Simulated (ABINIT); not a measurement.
# TiSi (Cmmm) in ABINIT: further runs

Runs on TiSi. Level: PBE. Tasks: single point.

Program: ABINIT 10.8.3 (patched build). These are calculated values, not measurements. Logs are shortened: lines on timing, memory, paths and dates and some standing lists are left out, and cuts for length are marked. The log counts tension as positive stress, the text compression.

### 1 The crystal as given

Symmetry: Cmmm, No. 65, orthorhombic system. Conventional cell: a = 3.632 Å, b = 4.235 Å, c = 3.804 Å, α = 90.00°, β = 90.00°, γ = 90.00°. Ti (site symmetry mmm) is surrounded by 8 Si at 2.63 to 2.85 Å and 4 Ti at 2.79 Å. Around Si (site symmetry mmm) lie 8 Ti at 2.63 to 2.85 Å and 4 Si at 2.79 Å.

The cell comes from a database or a generator and needn't be the stable form of this composition.

### 2 Single point, PBE

Input file run.abi:

```
# Pseudopotentials
pp_dirpath "./"
pseudos "Ti.upf, Si.upf"

# Structure
acell 2.7897730971 2.7897730971 3.803934 Angstrom
rprim
     0.6510128017    -0.7590667507     0.0000000000
     0.6510128017     0.7590667507     0.0000000000
     0.0000000000     0.0000000000     1.0000000000
ntypat 2
znucl 22 14
natom 2
typat 1 2
xred
     0.5000000000     0.5000000000     0.0000000000
     0.0000000000     0.0000000000     0.5000000000
chkprim 0
chksymtnons 0
tolsym 1.0e-6

# Plane-wave basis
ecut 42.0

# k points
kptopt 1
ngkpt 10 10 7
nshiftk 1
shiftk 0.0 0.0 0.0

# Exchange and correlation
ixc 11

# Bands and occupations
nband 12
occopt 3
tsmear 0.05 eV

# SCF cycle
nstep 100
tolvrs 1.0e-10

# Output
iomode 3
prtwf 0
prtden 0
prteig 0
prtebands 0
enunit 2
```

Potentials or basis: PseudoDojo NC SR PBE v0.4.1 standard.

On the command line:

```console
$ abinit run.abi > log 2>&1
```

run.abo:

```text
.Version 10.8.3 of ABINIT
 Symmetries : space group Cm m m (# 65); Bravais oC (1-face-center ortho.)
================================================================================
 Values of the parameters that define the memory need of the present run
     intxc =       0    ionmov =       0      iscf =       7    lmnmax =       6
     lnmax =       6     mgfft =      45  mpssoang =       3    mqgrid =    3001
     natom =       2  nloc_mem =       1    nspden =       1   nspinor =       1
    nsppol =       1      nsym =       8    n1xccc =    2501    ntypat =       2
    occopt =       3   xclevel =       2
       mpw =        2588          nfft =       46080          nkpt =         124
================================================================================
================================================================================

--------------------------------------------------------------------------------
------------- Echo of variables that govern the present computation ------------
--------------------------------------------------------------------------------
 -outvars: echo values of preprocessed input variables --------
            acell      5.2719071069E+00  5.2719071069E+00  7.1883934610E+00 Bohr
              amu      4.78800000E+01  2.80855000E+01
          chkprim           0
      chksymtnons           0
             ecut      4.20000000E+01 Hartree
           enunit           2
                       outvar_i_n : Printing only first  50 k-points.
              ixc          11
                       outvar_i_n : Printing only first  50 k-points.
         kptrlatt       10    0    0      0   10    0      0    0    7
          kptrlen      5.03187542E+01
            natom           2
            nband          12
            ngfft          32      32      45
             nkpt         124
            nstep         100
             nsym           8
           ntypat           2
                       prtocc : prtvol=0, do not print more k-points.
           occopt           3
           prtden           0
        prtebands           0
           prteig           0
            prtwf           0
            rprim      6.5101280170E-01 -7.5906675070E-01  0.0000000000E+00
                       6.5101280170E-01  7.5906675070E-01  0.0000000000E+00
                       0.0000000000E+00  0.0000000000E+00  1.0000000000E+00
          spgroup          65
           tolsym      1.00000000E-06
           tolvrs      1.00000000E-10
           tsmear      1.83746611E-03 Hartree
            typat      1  2
                       outvars : Printing only first  50 k-points.
           xangst      1.8161780001E+00  0.0000000000E+00  0.0000000000E+00
                       0.0000000000E+00  0.0000000000E+00  1.9019670000E+00
            xcart      3.4320790160E+00  0.0000000000E+00  0.0000000000E+00
                       0.0000000000E+00  0.0000000000E+00  3.5941967305E+00
             xred      5.0000000000E-01  5.0000000000E-01  0.0000000000E+00
                       0.0000000000E+00  0.0000000000E+00  5.0000000000E-01
            znucl       22.00000   14.00000

[... 103 lines left out ...]

 ----iterations are completed or convergence reached----

 Mean square residual over all n,k,spin=   35.068E-07; max=  67.507E-05
 reduced coordinates (array xred) for    2 atoms
       0.500000000000      0.500000000000      0.000000000000
       0.000000000000      0.000000000000      0.500000000000
 rms dE/dt=  0.0000E+00; max dE/dt=  0.0000E+00; dE/dt below (all hartree)
    1       0.000000000000      0.000000000000      0.000000000000
    2       0.000000000000      0.000000000000      0.000000000000

 cartesian coordinates (angstrom) at end:
    1      1.81617800005036     0.00000000000000     0.00000000000000
    2      0.00000000000000     0.00000000000000     1.90196700000000

 cartesian forces (hartree/bohr) at end:
    1     -0.00000000000000    -0.00000000000000    -0.00000000000000
    2     -0.00000000000000    -0.00000000000000    -0.00000000000000
 frms,max,avg= 0.0000000E+00 0.0000000E+00   0.000E+00  0.000E+00  0.000E+00 h/b

 cartesian forces (eV/Angstrom) at end:
    1     -0.00000000000000    -0.00000000000000    -0.00000000000000
    2     -0.00000000000000    -0.00000000000000    -0.00000000000000
 frms,max,avg= 0.0000000E+00 0.0000000E+00   0.000E+00  0.000E+00  0.000E+00 e/A
 length scales=  5.271907106945  5.271907106945  7.188393461029 bohr
              =  2.789773097100  2.789773097100  3.803934000000 angstroms
 Fermi (or HOMO) energy (hartree) =   0.36904   Average Vxc (hartree)=  -0.42994
 Eigenvalues (hartree) for nkpt= 124  k points:
 kpt#   1, nband= 12, wtk=  0.00143, kpt=  0.0000  0.0000  0.0000 (reduced coord)
  -1.71356   -0.84676   -0.83182   -0.82790   -0.06055    0.28210    0.30865    0.32875
   0.43127    0.45605    0.47701    0.56015
      occupation numbers for kpt#   1
   2.00000    2.00000    2.00000    2.00000    2.00000    2.00000    2.00000    2.00000
   0.00000    0.00000    0.00000    0.00000
 prteigrs : prtvol=0 or 1, do not print more k-points.

 Fermi (or HOMO) energy (eV) =  10.04206   Average Vxc (eV)= -11.69929
 Eigenvalues (   eV  ) for nkpt= 124  k points:
 kpt#   1, nband= 12, wtk=  0.00143, kpt=  0.0000  0.0000  0.0000 (reduced coord)
 -46.62828  -23.04165  -22.63499  -22.52836   -1.64776    7.67622    8.39883    8.94566
  11.73545   12.40962   12.98016   15.24253
 prteigrs : prtvol=0 or 1, do not print more k-points.

--- !EnergyTerms
iteration_state     : {dtset: 1, }
comment             : Components of total free energy in Hartree
kinetic             :  2.52387779533400E+01
hartree             :  1.49881675504436E+01
xc                  : -1.03609031432727E+01
Ewald energy        : -4.50376708147465E+01
psp_core            :  1.94675106832476E+00
local_psp           : -5.14908050320972E+01
non_local_psp       :  1.08988420348171E+00
internal            : -6.36257982145263E+01
'-kT*entropy'       : -3.21294820946434E-04
total_energy        : -6.36261195093473E+01
total_energy_eV     : -1.73135491330180E+03
band_energy         : -6.66763695946058E+00
...

 Cartesian components of stress tensor (hartree/bohr^3)
  sigma(1 1)=  1.11817506E-05  sigma(3 2)=  0.00000000E+00
  sigma(2 2)=  2.69085190E-06  sigma(3 1)=  0.00000000E+00
  sigma(3 3)= -1.63796811E-05  sigma(2 1)=  0.00000000E+00

-Cartesian components of stress tensor (GPa)         [Pressure=  2.4587E-02 GPa]
- sigma(1 1)=  3.28978460E-01  sigma(3 2)=  0.00000000E+00
- sigma(2 2)=  7.91675962E-02  sigma(3 1)=  0.00000000E+00
- sigma(3 3)= -4.81906855E-01  sigma(2 1)=  0.00000000E+00

== END DATASET(S) ==============================================================
================================================================================

 -outvars: echo values of variables after computation  --------
            acell      5.2719071069E+00  5.2719071069E+00  7.1883934610E+00 Bohr
           etotal     -6.3626119509E+01
            fcart     -0.0000000000E+00 -0.0000000000E+00 -0.0000000000E+00
                      -0.0000000000E+00 -0.0000000000E+00 -0.0000000000E+00
            rprim      6.5101280170E-01 -7.5906675070E-01  0.0000000000E+00
                       6.5101280170E-01  7.5906675070E-01  0.0000000000E+00
                       0.0000000000E+00  0.0000000000E+00  1.0000000000E+00
           strten      1.1181750575E-05  2.6908519029E-06 -1.6379681059E-05
                       0.0000000000E+00  0.0000000000E+00  0.0000000000E+00
           xangst      1.8161780001E+00  0.0000000000E+00  0.0000000000E+00
                       0.0000000000E+00  0.0000000000E+00  1.9019670000E+00
             xred      5.0000000000E-01  5.0000000000E-01  0.0000000000E+00
                       0.0000000000E+00  0.0000000000E+00  5.0000000000E-01
 Calculation completed.
```

It took 1.9 min on 1 thread of Arm Neoverse V1, shared host; peak memory 0.12 GiB.

Results:

```
Free energy                                           : -1731.3549 eV
Pressure                                              : 0.0 GPa
Band gap on the k mesh                                : none (metal or under the smearing width)
Valence electrons inside the program's atomic spheres : Ti 9.60; Si 1.73
```

Stress tensor (GPa, compression positive):
```
-0.33  0.00  0.00
 0.00 -0.08  0.00
 0.00  0.00  0.48
```

### 3 Single point, PBE

run.abi is that of step 2.

Potentials or basis: PseudoDojo NC SR PBE v0.4 stringent.

On the command line:

```console
$ abinit run.abi > log 2>&1
```

Wall time 1.9 min (1 thread of Arm Neoverse V1, shared host); peak memory 0.12 GiB.

Results (log left out):

* Free energy: -1731.3549 eV
* Pressure: 0.0 GPa
* Band gap on the k mesh: none (metal or under the smearing width)
* Valence electrons inside the program's atomic spheres: Ti 9.60; Si 1.73

Stress tensor (GPa, compression positive):
```
-0.33  0.00  0.00
 0.00 -0.08  0.00
 0.00  0.00  0.48
```

Levels at points of the mesh, in eV from the Fermi level:
| k point | band 6 | band 7 | band 8 | band 9 | band 10 | band 11 |
| --- | --- | --- | --- | --- | --- | --- |
| (0.00, 0.00, 0.00) | -2.37 | -1.64 | -1.10 | 1.69 | 2.37 | 2.94 |
| (0.50, 0.00, 0.00) | -6.29 | -2.82 | -0.80 | 1.70 | 2.36 | 4.27 |
| (0.50, 0.50, 0.00) | -3.72 | -1.49 | -1.22 | -0.81 | -0.28 | 2.88 |

### 4 Single point, PBE

run.abi is that of step 3.

Potentials or basis: PseudoDojo NC SR PBE v0.5 standard.

On the command line:

```console
$ abinit run.abi > log 2>&1
```

Run time: 1.9 min. Hardware: 1 thread of Arm Neoverse V1, shared host; peak memory 0.12 GiB.

The run converged. Its results:

| Item | Value |
| --- | --- |
| Free energy | -1731.3549 eV |
| Pressure | 0.0 GPa |
| Band gap on the k mesh | none (metal or under the smearing width) |
| Valence electrons inside the program's atomic spheres | Ti 9.60; Si 1.73 |

Stress tensor (GPa, compression positive):
```
-0.33  0.00  0.00
 0.00 -0.08  0.00
 0.00  0.00  0.48
```

Levels at points of the mesh, in eV from the Fermi level:
```
           k point  band 4  band 5  band 6  band 7  band 8  band 9  band 10  band 11  band 12
(0.00, 0.00, 0.00)  -32.57  -11.69   -2.37   -1.64   -1.10    1.69     2.37     2.94     5.20
(0.50, 0.00, 0.00)  -32.58   -7.61   -6.29   -2.82   -0.80    1.70     2.36     4.27     4.82
(0.50, 0.50, 0.00)  -32.95   -5.78   -3.72   -1.49   -1.22   -0.81    -0.28     2.88     3.17
```

(Part 1 of 2 ends here.)
